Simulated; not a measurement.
LaN:

```xyz
4
Lattice="4.4585 0.0000 0.0000 0.0000 4.4585 0.0000 0.0000 0.0000 3.7561" Properties=species:S:1:pos:R:3 pbc="T T T"
La    0.0000    2.2292    2.7739
La    2.2292    0.0000    0.9822
N     0.0000    0.0000    0.0000
N     2.2292    2.2292    0.0000
```

The cell comes from a database or a generator and needn't be the stable form of this composition.

Base run:

| Quantity | Value |
| --- | --- |
| Program | unnamed code |
| Functional | PBEsol |
| Potentials or basis | all-electron LAPW, scalar-relativistic |
| Cutoff | 232 eV (chosen from the basis error) |
| Basis error allowed | 0.002 eV/atom |
| k mesh | 6 × 6 × 7 |
| Occupations | fermi-dirac, width 0.05 eV |
| Spin | no spin polarisation |
| Hubbard terms | La f U = 2 eV |

Its results: band gap on the k mesh 1.49 eV, indirect (least direct gap 1.74 eV); pressure -3.0 GPa.

Question: The run is repeated on the same cell with these changes: hubbard terms from La f U = 2 eV to La f U = 8 eV. What comes out?

Answer: Band gap on the k mesh 1.25 eV, indirect (least direct gap 1.45 eV); pressure 0.2 GPa.

Caveats: U is the effective U less J, on atomic orbitals that reach past the spheres; spin-orbit coupling is left out, which moves the levels of the heavy elements; an odd mesh through Γ misses points on the zone boundary, where band edges often lie; the density of states is complete only up to the lowest level of the last band computed.

Of two timed runs behind this (inputs of 4 atoms), the shorter needed 14 s of wall time and the longer 15 s, on 4 threads of Intel Xeon Platinum 8259CL (Skylake/Cascade Lake). Launch command: `dft run input.yaml --threads 4 --pin off --max-ram 12288MiB --backend cpu --events-out ev --progress --plain --runs-dir out`. The hosts were shared with other jobs. The program was a development build.
